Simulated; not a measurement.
Computed with DFT PBE, scalar-relativistic, plane waves, PAW.

Settings: cutoff 420 eV, Γ-centred mesh 9×9×8 on the computed 5-atom cell, Gaussian smearing of 0.10 eV; no spin polarisation.

Structure with the computed forces (eV/Å) in the last three columns:

```xyz
5
Lattice="4.5253 0.0000 0.0000 -2.2626 3.9190 0.0000 0.0000 0.0000 4.7214" Properties=species:S:1:pos:R:3:forces:R:3 pbc="T T T" pressure_GPa=0.52
Sr   -0.0388   -0.1151    0.0880    0.1070    0.3060   -0.2090
Al    0.0000    2.6127    2.1667   -0.0500   -0.1130    0.2340
Al    2.2626    1.3063    2.5547   -0.0260   -0.1070   -0.0250
H     0.0000    2.6127    0.4608   -0.0250   -0.0370   -0.0570
H     2.2626    1.3063    4.2606   -0.0070   -0.0500    0.0580
```

Stress tensor (GPa, compression positive):

```
 0.52  0.09 -0.11
 0.09  0.50 -0.14
-0.11 -0.14  0.55
```

The PBE single point behind this (5 atoms in its input) took 45 s of wall time on one thread (processor not recorded). The program was a development build.
